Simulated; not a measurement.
A relaxation computed with an electronic-structure code, from input to last step.

```yaml
crystal:
  lattice:
    - [0.0, 4.5251819556, 4.5251819556]
    - [4.5251819556, 0.0, 4.5251819556]
    - [4.5251819556, 4.5251819556, 0.0]
  atoms:
    - { symbol: Mg, position: [0.75, 0.75, 0.75] }
    - { symbol: Mg, position: [0.5, 0.5, 0.5] }
    - { symbol: In, position: [0.625, 0.125, 0.125] }
    - { symbol: In, position: [0.125, 0.125, 0.125] }
    - { symbol: In, position: [0.125, 0.625, 0.125] }
    - { symbol: In, position: [0.125, 0.125, 0.625] }
    - { symbol: O, position: [0.3690816856, 0.3690816856, 0.3690816856] }
    - { symbol: O, position: [0.3572450567, 0.8809183144, 0.8809183144] }
    - { symbol: O, position: [0.8809183144, 0.8809183144, 0.3572450567] }
    - { symbol: O, position: [0.8809183144, 0.3572450567, 0.8809183144] }
    - { symbol: O, position: [0.3690816856, 0.3690816856, 0.8927549433] }
    - { symbol: O, position: [0.3690816856, 0.8927549433, 0.3690816856] }
    - { symbol: O, position: [0.8809183144, 0.8809183144, 0.8809183144] }
    - { symbol: O, position: [0.8927549433, 0.3690816856, 0.3690816856] }
basis:
  ecutwfc: 420
kpoints:
  mp_grid: { grid: [6, 6, 6] }
hamiltonian:
  xc: lda
scf:
  occupations: { method: gaussian, width: 0.02 }
output:
  forces: true
  stress: true
  eigenvalues: true
relax:
  adjacent_minimum: "off"
  f_tol: 0.005
  max_steps: 50
  cell: { stress_tol: 0.05 }
```

```bash
dft run input.yaml --threads 4 --pin off --max-ram 10240MiB --backend cpu --events-out ev --progress --plain --runs-dir out
```

All numbers below come from DFT LDA, scalar-relativistic, plane waves, PAW.

Of 7 frames 7 are shown, positions in Å and forces in eV/Å; the SCF threshold varies from step to step. Steps run on the plane waves of an earlier cell, with a Pulay correction in the pressure. The basis is chosen afresh for the last frame, the zero of the energies, and at times for earlier ones too; energy and pressure step there, also at an unchanged geometry. Here that happened at step 5 (3 meV/atom, -0.4 GPa); the frames before carry an error of that size.

```xyz
14
Lattice="0.0000 4.5252 4.5252 4.5252 0.0000 4.5252 4.5252 4.5252 0.0000" Properties=species:S:1:pos:R:3:forces:R:3 pbc="T T T" step=1 free_energy_over_end_meV_per_atom=25.58 pressure_GPa=-9.35
Mg    6.7878    6.7878    6.7878    0.0000    0.0000    0.0000
Mg    4.5252    4.5252    4.5252    0.0000    0.0000    0.0000
In    1.1313    3.3939    3.3939    0.0000    0.0000    0.0000
In    1.1313    1.1313    1.1313    0.0000    0.0000    0.0000
In    3.3939    1.1313    3.3939    0.0000    0.0000    0.0000
In    3.3939    3.3939    1.1313    0.0000    0.0000    0.0000
O     3.3403    3.3403    3.3403   -0.2139   -0.2139   -0.2139
O     7.9726    5.6029    5.6029    0.2139   -0.2139   -0.2139
O     5.6029    5.6029    7.9726   -0.2139   -0.2139    0.2139
O     5.6029    7.9726    5.6029   -0.2139    0.2139   -0.2139
O     5.7100    5.7100    3.3403    0.2139    0.2139   -0.2139
O     5.7100    3.3403    5.7100    0.2139   -0.2139    0.2139
O     7.9726    7.9726    7.9726    0.2139    0.2139    0.2139
O     3.3403    5.7100    5.7100   -0.2139    0.2139    0.2139
14
Lattice="0.0000 4.4354 4.4354 4.4354 0.0000 4.4354 4.4354 4.4354 0.0000" Properties=species:S:1:pos:R:3:forces:R:3 pbc="T T T" step=2 free_energy_over_end_meV_per_atom=-1.59 pressure_GPa=0.50
Mg    6.6531    6.6531    6.6531    0.0000    0.0000    0.0000
Mg    4.4354    4.4354    4.4354    0.0000    0.0000    0.0000
In    1.1088    3.3265    3.3265    0.0000    0.0000    0.0000
In    1.1088    1.1088    1.1088    0.0000    0.0000    0.0000
In    3.3265    1.1088    3.3265    0.0000    0.0000    0.0000
In    3.3265    3.3265    1.1088    0.0000    0.0000    0.0000
O     3.2648    3.2648    3.2648    0.1823    0.1823    0.1823
O     7.8237    5.4824    5.4824   -0.1823    0.1823    0.1823
O     5.4824    5.4824    7.8237    0.1823    0.1823   -0.1823
O     5.4824    7.8237    5.4824    0.1823   -0.1823    0.1823
O     5.6060    5.6060    3.2648   -0.1823   -0.1823    0.1823
O     5.6060    3.2648    5.6060   -0.1823    0.1823   -0.1823
O     7.8237    7.8237    7.8237   -0.1823   -0.1823   -0.1823
O     3.2648    5.6060    5.6060    0.1823   -0.1823   -0.1823
14
Lattice="0.0000 4.4357 4.4357 4.4357 0.0000 4.4357 4.4357 4.4357 0.0000" Properties=species:S:1:pos:R:3:forces:R:3 pbc="T T T" step=3 free_energy_over_end_meV_per_atom=-2.93 pressure_GPa=-0.21
Mg    6.6536    6.6536    6.6536    0.0000    0.0000    0.0000
Mg    4.4357    4.4357    4.4357    0.0000    0.0000    0.0000
In    1.1089    3.3268    3.3268    0.0000    0.0000    0.0000
In    1.1089    1.1089    1.1089    0.0000    0.0000    0.0000
In    3.3268    1.1089    3.3268    0.0000    0.0000    0.0000
In    3.3268    3.3268    1.1089    0.0000    0.0000    0.0000
O     3.2724    3.2724    3.2724    0.0312    0.0312    0.0312
O     7.8169    5.4902    5.4902   -0.0312    0.0312    0.0312
O     5.4902    5.4902    7.8169    0.0312    0.0312   -0.0312
O     5.4902    7.8169    5.4902    0.0312   -0.0312    0.0312
O     5.5991    5.5991    3.2724   -0.0312   -0.0312    0.0312
O     5.5991    3.2724    5.5991   -0.0312    0.0312   -0.0312
O     7.8169    7.8169    7.8169   -0.0312   -0.0312   -0.0312
O     3.2724    5.5991    5.5991    0.0312   -0.0312   -0.0312
14
Lattice="0.0000 4.4322 4.4322 4.4322 0.0000 4.4322 4.4322 4.4322 0.0000" Properties=species:S:1:pos:R:3:forces:R:3 pbc="T T T" step=4 free_energy_over_end_meV_per_atom=-3.16 pressure_GPa=0.03
Mg    6.6483    6.6483    6.6483    0.0000    0.0000    0.0000
Mg    4.4322    4.4322    4.4322    0.0000    0.0000    0.0000
In    1.1080    3.3241    3.3241    0.0000    0.0000    0.0000
In    1.1080    1.1080    1.1080    0.0000    0.0000    0.0000
In    3.3241    1.1080    3.3241    0.0000    0.0000    0.0000
In    3.3241    3.3241    1.1080    0.0000    0.0000    0.0000
O     3.2718    3.2718    3.2718   -0.0009   -0.0009   -0.0009
O     7.8087    5.4879    5.4879    0.0009   -0.0009   -0.0009
O     5.4879    5.4879    7.8087   -0.0009   -0.0009    0.0009
O     5.4879    7.8087    5.4879   -0.0009    0.0009   -0.0009
O     5.5926    5.5926    3.2718    0.0009    0.0009   -0.0009
O     5.5926    3.2718    5.5926    0.0009   -0.0009    0.0009
O     7.8087    7.8087    7.8087    0.0009    0.0009    0.0009
O     3.2718    5.5926    5.5926   -0.0009    0.0009    0.0009
14
Lattice="0.0000 4.4322 4.4322 4.4322 0.0000 4.4322 4.4322 4.4322 0.0000" Properties=species:S:1:pos:R:3:forces:R:3 pbc="T T T" step=5 free_energy_over_end_meV_per_atom=0.07 pressure_GPa=-0.35
Mg    6.6483    6.6483    6.6483    0.0000    0.0000    0.0000
Mg    4.4322    4.4322    4.4322    0.0000    0.0000    0.0000
In    1.1080    3.3241    3.3241    0.0000    0.0000    0.0000
In    1.1080    1.1080    1.1080    0.0000    0.0000    0.0000
In    3.3241    1.1080    3.3241    0.0000    0.0000    0.0000
In    3.3241    3.3241    1.1080    0.0000    0.0000    0.0000
O     3.2718    3.2718    3.2718   -0.0013   -0.0013   -0.0013
O     7.8087    5.4879    5.4879    0.0013   -0.0013   -0.0013
O     5.4879    5.4879    7.8087   -0.0013   -0.0013    0.0013
O     5.4879    7.8087    5.4879   -0.0013    0.0013   -0.0013
O     5.5926    5.5926    3.2718    0.0013    0.0013   -0.0013
O     5.5926    3.2718    5.5926    0.0013   -0.0013    0.0013
O     7.8087    7.8087    7.8087    0.0013    0.0013    0.0013
O     3.2718    5.5926    5.5926   -0.0013    0.0013    0.0013
14
Lattice="0.0000 4.4288 4.4288 4.4288 0.0000 4.4288 4.4288 4.4288 0.0000" Properties=species:S:1:pos:R:3:forces:R:3 pbc="T T T" step=6 free_energy_over_end_meV_per_atom=-0.12 pressure_GPa=0.02
Mg    6.6431    6.6431    6.6431    0.0000    0.0000    0.0000
Mg    4.4288    4.4288    4.4288    0.0000    0.0000    0.0000
In    1.1072    3.3216    3.3216    0.0000    0.0000    0.0000
In    1.1072    1.1072    1.1072    0.0000    0.0000    0.0000
In    3.3216    1.1072    3.3216    0.0000    0.0000    0.0000
In    3.3216    3.3216    1.1072    0.0000    0.0000    0.0000
O     3.2696    3.2696    3.2696    0.0009    0.0009    0.0009
O     7.8023    5.4840    5.4840   -0.0009    0.0009    0.0009
O     5.4840    5.4840    7.8023    0.0009    0.0009   -0.0009
O     5.4840    7.8023    5.4840    0.0009   -0.0009    0.0009
O     5.5879    5.5879    3.2696   -0.0009   -0.0009    0.0009
O     5.5879    3.2696    5.5879   -0.0009    0.0009   -0.0009
O     7.8023    7.8023    7.8023   -0.0009   -0.0009   -0.0009
O     3.2696    5.5879    5.5879    0.0009   -0.0009   -0.0009
14
Lattice="0.0000 4.4288 4.4288 4.4288 0.0000 4.4288 4.4288 4.4288 0.0000" Properties=species:S:1:pos:R:3:forces:R:3 pbc="T T T" step=7 free_energy_over_end_meV_per_atom=0.00 pressure_GPa=0.01
Mg    6.6431    6.6431    6.6431    0.0000    0.0000    0.0000
Mg    4.4288    4.4288    4.4288    0.0000    0.0000    0.0000
In    1.1072    3.3216    3.3216    0.0000    0.0000    0.0000
In    1.1072    1.1072    1.1072    0.0000    0.0000    0.0000
In    3.3216    1.1072    3.3216    0.0000    0.0000    0.0000
In    3.3216    3.3216    1.1072    0.0000    0.0000    0.0000
O     3.2696    3.2696    3.2696    0.0009    0.0009    0.0009
O     7.8023    5.4840    5.4840   -0.0009    0.0009    0.0009
O     5.4840    5.4840    7.8023    0.0009    0.0009   -0.0009
O     5.4840    7.8023    5.4840    0.0009   -0.0009    0.0009
O     5.5879    5.5879    3.2696   -0.0009   -0.0009    0.0009
O     5.5879    3.2696    5.5879   -0.0009    0.0009   -0.0009
O     7.8023    7.8023    7.8023   -0.0009   -0.0009   -0.0009
O     3.2696    5.5879    5.5879    0.0009   -0.0009   -0.0009
```

It took 41 s on 4 threads of AMD EPYC (Zen 3), with other jobs on the host, peak memory 0.73 GiB.